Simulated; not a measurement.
**YAlSi: pressure against volume**

YAlSi, Cmcm, a = 3.976 Å, b = 10.198 Å, c = 5.671 Å. The structure is a COD entry; whether it is the stable form wasn't checked. The program: PBEsol, PAW, 420 eV, Γ-centred 10×10×6 mesh on 6 atoms, Gaussian smearing 0.10 eV; no spin polarisation. Shape and atoms are relaxed at each volume; pressure is positive in compression.

```tsv
V (Å³/atom)	P (GPa)
18.013	?
18.588	3.03
19.163	-0.02
19.738	-2.64
20.312	-4.87
```

Task: Take V0 = 19.163 Å³/atom, count pressures from its P0 = -0.02 GPa, fit the third-order Birch–Murnaghan form to the other rows, and predict the missing pressure.

Result: With the Eulerian strain f = ½[(V0/V)^(2/3) − 1] and y = (P − P0)/[3f(1 + 2f)^(5/2)], the form is the line y = B0 + 1.5 B0 (B0′ − 4) f. Rows (f, y): 0.01026, 94.2; -0.00976, 94.0; -0.01904, 93.6. Means f = -0.006180, y = 93.933; Σ(Δf)² = 0.0004485, ΣΔfΔy = 0.008432; the slope is their ratio. y = 94.05 + 18.80 f GPa, so B0 = 94.0 GPa and B0′ = 4 + 2 × (18.80)/(3 × 94.05) = 4.13. At V = 18.013, f = 0.02106, y = 94.45 and P = 6.60 GPa. The run gave 6.59 GPa, so the fit is 0.01 GPa too high, a small miss on the scale of the series. The form still works here, 33 % of the fitted range beyond its end.

Wall-clock times with 6 atoms in the input, where recorded: PBEsol cell relaxation, 25 s on one thread of AMD EPYC 9R45 (Zen 5); PBEsol fixed-volume relaxation (4 runs), 87 to 96 s each on one thread of Arm Neoverse V1. This isn't a like-for-like benchmark. The hosts were shared, and the program was a development build.
